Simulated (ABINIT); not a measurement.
**TiPt: single point with PBE**

TiPt:

```
CELL_PARAMETERS angstrom
3.19200 0.00000 0.00000
0.00000 3.19200 0.00000
0.00000 0.00000 3.19200
ATOMIC_POSITIONS crystal
Pt 0.00000 0.00000 0.00000
Ti 0.50000 0.50000 0.50000
```

| Property | Result |
| --- | --- |
| Program | ABINIT 10.8.3 (patched build) |
| Task | single point |
| Functional | PBE |
| Potentials or basis | JTH PAW PBE v2.0 |
| Cutoff | 435 eV |
| k mesh | 8 × 8 × 8 |
| Occupations | fermi-dirac, width 0.05 eV |
| Spin | no spin polarisation |
| Fine-grid cutoff | 870.764 eV |
| Exchange and correlation inside the PAW spheres | full angular mesh (pawxcdev 0, this build's default; the released program takes 1) |

| Item | Value |
| --- | --- |
| Pressure | -1.8 GPa |
| Band gap on the k mesh | none (metal or under the smearing width) |
| Valence electrons inside the program's atomic spheres | Pt 8.64; Ti 10.09 |

Levels at points of the mesh, in eV from the Fermi level:
```csv
k point,band 8,band 9,band 10,band 11,band 12,band 13,band 14,band 15
"(0.00, 0.00, 0.00)",-2.95,-2.95,-2.95,0.63,0.63,2.19,2.19,2.19
"(0.50, 0.00, 0.00)",-3.35,-3.35,-2.41,-0.98,-0.72,0.18,0.18,1.35
"(0.50, 0.50, 0.00)",-4.13,-1.48,-0.86,0.06,0.06,1.02,2.13,2.41
"(0.50, 0.50, 0.50)",-1.93,-1.93,-1.93,-1.42,-1.42,2.19,2.19,3.86
```

Wall time 17 s on 1 thread of Intel(R) Xeon(R) 6975P-C (Granite Rapids), with other jobs on the host, peak memory 0.11 GiB.

Spin-orbit coupling is left out, which matters for the levels of Pt.
